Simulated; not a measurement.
**CaCd₂P₂: computed properties**

These are results of DFT PBE, scalar-relativistic, plane waves, PAW, not measurements.

Cutoff 420 eV; k points 9×9×4 on the computed 5-atom cell (Γ-centred); Gaussian smearing, width 0.02 eV; no spin polarisation.

The structure is relaxed at this level of theory with its symmetry kept. Whether it is the stable form of this composition wasn't checked.

```yaml
crystal:
  lattice:
    - [4.31240, 0.00000, 0.00000]
    - [-2.15620, 3.73465, 0.00000]
    - [0.00000, 0.00000, 7.06241]
  atoms:
    - { symbol: Ca, position: [0.00000, 0.00000, 0.00000] }
    - { symbol: Cd, position: [0.33333, 0.66667, 0.63896] }
    - { symbol: Cd, position: [0.66667, 0.33333, 0.36104] }
    - { symbol: P, position: [0.33333, 0.66667, 0.23936] }
    - { symbol: P, position: [0.66667, 0.33333, 0.76064] }
```

* Space group: P-3m1 (No. 164)
* Volume per atom: 22.75 Å³
* Formation energy from the elements' standard states (uncorrected): -0.596 eV/atom
* Kohn–Sham band gap: 0.82 eV
* Löwdin character of the top 1 eV of the valence band: P 3p 87 %, unprojected 7 %
* Bader charges (e): Ca (1 in the cell) 1.42, Cd (2 in the cell) 0.49, P (2 in the cell) -1.20

Cost: 1 run of about 1.3 core-minutes, on Arm Neoverse V1 (shared hosts).